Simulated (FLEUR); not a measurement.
Crystal: LuTe.

```
CELL_PARAMETERS angstrom
0.00000 2.98050 2.98050
2.98050 0.00000 2.98050
2.98050 2.98050 0.00000
ATOMIC_POSITIONS crystal
Lu 0.00000 0.00000 0.00000
Te 0.50000 0.50000 0.50000
```

| Item | Value |
| --- | --- |
| Program | FLEUR MaX-R8.1 (later development tree) |
| Task | single point |
| Functional | PBE |
| Potentials or basis | all-electron |
| Basis | FLAPW |
| Kmax | 4.21 1/bohr |
| k mesh | 8 × 8 × 8 |
| Occupations | fermi-dirac, width 0.05 eV |
| Spin | no spin polarisation |
| Gmax | 13 1/bohr |
| Muffin-tin radii | Lu 2.66, Te 2.33 bohr |
| lmax | Lu 11, Te 10 |
| Local orbitals a species | Lu 4, Te 6 |
| Max iterations | 60 |
| Mixing factor | 0.05 |
| Mixer | Anderson |
| Mixer history | 15 |
| Density convergence | 1e-05 me/bohr^3 |

On this cell: largest force zero by symmetry; band gap on the k mesh none (metal or under the smearing width).

The same run follows on a disturbed copy (atoms moved at random, drawn with an rms of 0.05 Å):

```
CELL_PARAMETERS angstrom
0.00000 2.98050 2.98050
2.98050 0.00000 2.98050
2.98050 2.98050 0.00000
ATOMIC_POSITIONS crystal
Lu 0.99292 0.99845 0.01098
Te 0.49355 0.50830 0.50831
```

Task: What does the disturbed cell give?

Result: The energy (extrapolated to zero smearing) moves by +2.4 meV/atom; largest force 0.250 eV/Å; band gap on the k mesh none (metal or under the smearing width).

Forces in eV/Å, atoms in the order of the input:
```
Lu   0.140 -0.039  0.204
Te  -0.140  0.039 -0.204
```

Of two timed runs behind this (PBE single point; inputs of 2 atoms), the shorter needed 93 s of wall time and the longer 26 min, on one thread of Intel Xeon Platinum 8488C (Sapphire Rapids). Launch command: `inpgen -f crystal.txt -profile fastHighL; fleur_MPI`. The hosts were shared, so the times are rough.
